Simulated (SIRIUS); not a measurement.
# ThTe (Pm-3m) in SIRIUS: convergence with empty bands

Aim: find how far empty bands must go before the results for ThTe settle, at PBE. This setting moves, with any that are tied to it; all else stays.

Program: SIRIUS 7.10.0. These are calculated values, not measurements. Logs are shortened: lines on timing, memory, paths and dates and some standing lists are left out, and cuts for length are marked. The log counts tension as positive stress, the text compression.

## (1) The structure

It takes space group Pm-3m (No. 221, cubic). Conventional cell: a = 3.838 Å, b = 3.838 Å, c = 3.838 Å, α = 90.00°, β = 90.00°, γ = 90.00°. Around Th (site symmetry m-3m) lie 8 Te at 3.32 Å. Te (site symmetry m-3m) has 8 Th at 3.32 Å as nearest neighbours.

## (2) With empty bands 1

sirius.json reads:

```json
{
  "control": {
    "processing_unit": "cpu",
    "verbosity": 2,
    "num_bands_to_print": 20,
    "print_forces": true,
    "print_stress": true
  },
  "parameters": {
    "electronic_structure_method": "pseudopotential",
    "xc_functionals": ["XC_GGA_X_PBE", "XC_GGA_C_PBE"],
    "gk_cutoff": 9.0,
    "pw_cutoff": 18.0,
    "ngridk": [7, 7, 7],
    "shiftk": [0, 0, 0],
    "smearing": "fermi_dirac",
    "smearing_width": 0.0018374661,
    "num_bands": 20,
    "num_mag_dims": 0,
    "num_dft_iter": 100,
    "energy_tol": 1e-08,
    "density_tol": 1e-06
  },
  "iterative_solver": {
    "type": "davidson",
    "min_tolerance": 1e-09,
    "tolerance_scale": [0.1, 0.25]
  },
  "mixer": {
    "type": "anderson",
    "beta": 0.7,
    "max_history": 8
  },
  "settings": {
    "tol_ne": 1e-10,
    "pseudo_grid_cutoff": 6.5
  },
  "unit_cell": {
    "lattice_vectors": [
      [7.252768866314, 0.0, 0.0],
      [0.0, 7.252768866314, 0.0],
      [0.0, 0.0, 7.252768866314]
    ],
    "atom_coordinate_units": "lattice",
    "atom_types": ["Th", "Te"],
    "atom_files": {
      "Te": "Te.json",
      "Th": "Th.json"
    },
    "atoms": {
      "Th": [
        [0.5, 0.5, 0.5]
      ],
      "Te": [
        [0.0, 0.0, 0.0]
      ]
    }
  }
}
```

Potentials or basis: PseudoDojo 0.4.1 PBE standard (scalar relativistic) with in-house norm-conserving actinide files, PBE (scalar relativistic).

Run with:

```sh
$ upf_to_json Te.upf
$ upf_to_json Th.upf
$ OMP_NUM_THREADS=1 sirius.scf --input=sirius.json --output=out.json --task=0
```

Wall time 67 s (1 thread of Arm Neoverse V2, shared host); peak memory 0.44 GiB.

What came out:

* Free energy: -7575.7809 eV
* Pressure: 1.3 GPa
* Band gap on the k mesh: none (metal or under the smearing width)

## (3) With empty bands 2

Edit sirius.json of step 2 so:

```diff
@@ -4,3 +4,3 @@
     "verbosity": 2,
-    "num_bands_to_print": 20,
+    "num_bands_to_print": 21,
     "print_forces": true,
@@ -17,3 +17,3 @@
     "smearing_width": 0.0018374661,
-    "num_bands": 20,
+    "num_bands": 21,
     "num_mag_dims": 0,
```

Potentials or basis: PseudoDojo 0.4.1 PBE standard (scalar relativistic) with in-house norm-conserving actinide files, PBE (scalar relativistic).

Run with:

```sh
$ upf_to_json Te.upf
$ upf_to_json Th.upf
$ OMP_NUM_THREADS=1 sirius.scf --input=sirius.json --output=out.json --task=0
```

Run time: 79 s. Hardware: 1 thread of Arm Neoverse V2, shared host; peak memory 0.44 GiB.

It converged, with:

```yaml
Free_energy: -7575.7809 eV
Pressure: 1.3 GPa
Band_gap_on_the_k_mesh: none (metal or under the smearing width)
```

## (4) With empty bands 3

Edit sirius.json of step 3 so:

```diff
@@ -4,3 +4,3 @@
     "verbosity": 2,
-    "num_bands_to_print": 21,
+    "num_bands_to_print": 22,
     "print_forces": true,
@@ -17,3 +17,3 @@
     "smearing_width": 0.0018374661,
-    "num_bands": 21,
+    "num_bands": 22,
     "num_mag_dims": 0,
```

Run with:

```sh
$ upf_to_json Te.upf
$ upf_to_json Th.upf
$ OMP_NUM_THREADS=1 sirius.scf --input=sirius.json --output=out.json --task=0
```

It took 81 s on 1 thread of Arm Neoverse V2, shared host; peak memory 0.44 GiB.

The run converged. Its results:

| Quantity | Value |
| --- | --- |
| Free energy | -7575.7809 eV |
| Pressure | 1.3 GPa |
| Band gap on the k mesh | none (metal or under the smearing width) |

## (5) With empty bands 4

Edit sirius.json of step 4 so:

```diff
@@ -4,3 +4,3 @@
     "verbosity": 2,
-    "num_bands_to_print": 22,
+    "num_bands_to_print": 23,
     "print_forces": true,
@@ -17,3 +17,3 @@
     "smearing_width": 0.0018374661,
-    "num_bands": 22,
+    "num_bands": 23,
     "num_mag_dims": 0,
```

Run with:

```sh
$ upf_to_json Te.upf
$ upf_to_json Th.upf
$ OMP_NUM_THREADS=1 sirius.scf --input=sirius.json --output=out.json --task=0
```

Wall time 75 s (1 thread of Arm Neoverse V2, shared host); peak memory 0.44 GiB.

The run converged. Its results:

```
Free energy            : -7575.7809 eV
Pressure               : 1.3 GPa
Band gap on the k mesh : none (metal or under the smearing width)
```

## (6) With empty bands 6

Edit sirius.json of step 5 so:

```diff
@@ -4,3 +4,3 @@
     "verbosity": 2,
-    "num_bands_to_print": 23,
+    "num_bands_to_print": 25,
     "print_forces": true,
@@ -17,3 +17,3 @@
     "smearing_width": 0.0018374661,
-    "num_bands": 23,
+    "num_bands": 25,
     "num_mag_dims": 0,
```

Potentials or basis: PseudoDojo 0.4.1 PBE standard (scalar relativistic) with in-house norm-conserving actinide files, PBE (scalar relativistic).

Run with:

```sh
$ upf_to_json Te.upf
$ upf_to_json Th.upf
$ OMP_NUM_THREADS=1 sirius.scf --input=sirius.json --output=out.json --task=0
```

Wall time 78 s (1 thread of Arm Neoverse V2, shared host); peak memory 0.45 GiB.

The run converged. Its results:

- Free energy: -7575.7809 eV
- Pressure: 1.3 GPa
- Band gap on the k mesh: none (metal or under the smearing width)

## (7) With empty bands 10

Edit sirius.json of step 6 so:

```diff
@@ -4,3 +4,3 @@
     "verbosity": 2,
-    "num_bands_to_print": 25,
+    "num_bands_to_print": 29,
     "print_forces": true,
@@ -17,3 +17,3 @@
     "smearing_width": 0.0018374661,
-    "num_bands": 25,
+    "num_bands": 29,
     "num_mag_dims": 0,
```

Run with:

```sh
$ upf_to_json Te.upf
$ upf_to_json Th.upf
$ OMP_NUM_THREADS=1 sirius.scf --input=sirius.json --output=out.json --task=0
```

It took 64 s on 1 thread of Arm Neoverse V2, shared host; peak memory 0.45 GiB.

The run converged. Its results:

```
Free energy            : -7575.7809 eV
Pressure               : 1.3 GPa
Band gap on the k mesh : none (metal or under the smearing width)
```

## (8) With empty bands 16

Edit sirius.json of step 7 so:

```diff
@@ -4,3 +4,3 @@
     "verbosity": 2,
-    "num_bands_to_print": 29,
+    "num_bands_to_print": 35,
     "print_forces": true,
@@ -17,3 +17,3 @@
     "smearing_width": 0.0018374661,
-    "num_bands": 29,
+    "num_bands": 35,
     "num_mag_dims": 0,
@@ -39,6 +39,7 @@
     "lattice_vectors": [
-      [7.252768866314, 0.0, 0.0],
-      [0.0, 7.252768866314, 0.0],
-      [0.0, 0.0, 7.252768866314]
+      [1.0, 0.0, 0.0],
+      [0.0, 1.0, 0.0],
+      [0.0, 0.0, 1.0]
     ],
+    "lattice_vectors_scale": 7.2527688663,
     "atom_coordinate_units": "lattice",
```

Potentials or basis: PseudoDojo 0.4.1 PBE standard (scalar relativistic) with in-house norm-conserving actinide files, PBE (scalar relativistic).

Run with:

```sh
$ upf_to_json Te.upf
$ upf_to_json Th.upf
$ OMP_NUM_THREADS=1 sirius.scf --input=sirius.json --output=out.json --task=0
```

What it wrote:

```text
[... set-up lines left out ...]
[find] | SCF iteration   1 out of 100|
[find] +------------------------------+
[diagonalize] iterative solver tolerance (occupied, empty): 0.000255317 0.000255317
[diagonalize] average number of iterations: 4.35
[... band energies of this cycle ...]
[find] Charges and magnetic moments
[find] --------------------------------------------------------------------------------
[find] total charge          : 38.000000
[find] Energy
[find] --------------------------------------------------------------------------------
[find] valence_eval_sum               :     -29.10061123
[find] <rho|V^{XC}>                   :     -33.92902738
[find] <rho|E^{XC}>                   :     -42.71251241
[find] <mag|B^{XC}>                   :       0.00000000
[find] <rho|V^{H}>                    :     113.82434631
[find] one-electron contribution      :    -108.99593016 (Ha),    -217.99186032 (Ry)
[find] hartree contribution           :      56.91217316
[find] xc contribution                :     -42.71251241
[find] ewald contribution             :    -183.66523922
[find] PAW contribution               :       0.00000000
[find] smearing (-TS)                 :      -0.00040525
[find] SCF correction                 :       0.05727528
[find] Total energy                   :    -278.40423336 (Ha),    -556.80846672 (Ry)
[find] Free energy (E-TS)             :    -278.40463862 (Ha),    -556.80927723 (Ry)
[find] band gap (eV)                  :       0.00000000
[find] Efermi                         :       0.65144700
[find] iteration : 1, RMS : 7.502112664422e-04, energy difference : -2.847946025554e-03
[find] Hartree energy of density residual : 9.521191297421e-06
[find] | SCF iteration   2 out of 100|
[diagonalize] iterative solver tolerance (occupied, empty): 6.38292e-05 6.38292e-05
[diagonalize] average number of iterations: 3.25
[... levels, occupations and energy terms ...]
[... 107 lines left out ...]
[find] total charge          : 38.000000
[find] Energy
[find] --------------------------------------------------------------------------------
[find] valence_eval_sum               :     -29.06939153
[find] <rho|V^{XC}>                   :     -33.92640192
[find] <rho|E^{XC}>                   :     -42.71058248
[find] <mag|B^{XC}>                   :       0.00000000
[find] <rho|V^{H}>                    :     113.77117229
[find] one-electron contribution      :    -108.91416190 (Ha),    -217.82832379 (Ry)
[find] hartree contribution           :      56.88558614
[find] xc contribution                :     -42.71058248
[find] ewald contribution             :    -183.66523922
[find] PAW contribution               :       0.00000000
[find] smearing (-TS)                 :      -0.00039889
[find] SCF correction                 :      -0.00001594
[find] Total energy                   :    -278.40441340 (Ha),    -556.80882681 (Ry)
[find] Free energy (E-TS)             :    -278.40481230 (Ha),    -556.80962459 (Ry)
[find] band gap (eV)                  :       0.00000000
[find] Efermi                         :       0.65215930
[ground_state] === stress tensor components [kbar] ===
[ground_state] === stress_kin ===
[ground_state] -61079.569559    0.000000   -0.000000
[ground_state]     0.000000-61079.569559    0.000000
[ground_state]    -0.000000    0.000000-61079.569559
[ground_state] === stress_har ===
[ground_state] -14622.683365    0.000000    0.000000
[ground_state]     0.000000-14622.683365   -0.000000
[ground_state]     0.000000   -0.000000-14622.683365
[ground_state] === stress_ewald ===
[ground_state] 47211.935753    0.000000   -0.000000
[ground_state]     0.00000047211.935753   -0.000000
[ground_state]    -0.000000   -0.00000047211.935753
[ground_state] === stress_vloc ===
[ground_state] -2183.854764    0.000000    0.000000
[ground_state]     0.000000-2183.854764   -0.000000
[ground_state]     0.000000   -0.000000-2183.854764
[ground_state] === stress_xc ===
[ground_state] -6443.673795    0.000000   -0.000000
[ground_state]     0.000000-6443.673795    0.000000
[ground_state]    -0.000000    0.000000-6443.673795
[ground_state] === stress_core ===
[ground_state] 14514.428360    0.000000   -0.000000
[ground_state]     0.00000014514.428360    0.000000
[ground_state]    -0.000000    0.00000014514.428360
[ground_state] === stress_nonloc ===
[ground_state] 22590.229037    0.000000   -0.000000
[ground_state]     0.00000022590.229037   -0.000000
[ground_state]    -0.000000   -0.00000022590.229037
[ground_state] === stress_us_nl ===
[ground_state] 22590.229037    0.000000   -0.000000
[ground_state]     0.00000022590.229037   -0.000000
[ground_state]    -0.000000   -0.00000022590.229037
[ground_state] === stress_total ===
[ground_state]   -13.188332    0.000000   -0.000000
[ground_state]     0.000000  -13.188332    0.000000
[ground_state]    -0.000000    0.000000  -13.188332
[ground_state] ==== total Forces in Ha/bohr =====
[ground_state] atom:    0, force:       0.0000000      0.0000000      0.0000000
[... 14 lines left out ...]
[ground_state] atom:    0, force:       0.0000000      0.0000000      0.0000000
[ground_state] atom:    1, force:       0.0000000      0.0000000      0.0000000
[~DFT_ground_state] local op. applied: 15709
[~DFT_ground_state] evp. work count: 1771.75
[~DFT_ground_state] number of iterative solver steps: 676
```

Run time: 74 s. Hardware: 1 thread of Arm Neoverse V2, shared host; peak memory 0.46 GiB.

What came out:

| Item | Value |
| --- | --- |
| Free energy | -7575.7809 eV |
| Pressure | 1.3 GPa |
| Band gap on the k mesh | none (metal or under the smearing width) |

## (9) Result

```csv
empty bands,"energy less the tightest run, at zero smearing (meV/atom)",SCF cycles,CPU time (s),peak memory (GiB)
1,0.00,14,67,0.44
2,0.00,16,79,0.44
3,0.00,15,81,0.44
4,0.00,15,75,0.44
6,0.00,15,78,0.45
10,0.00,11,64,0.45
16,0.00,10,74,0.46
```

Against the tightest run, the energy stays within 1 meV/atom from 1 on. The tightest run that finished is the yardstick and may itself not be fully converged.

Caveats: spin-orbit coupling is left out, which moves the levels of the heavy elements.
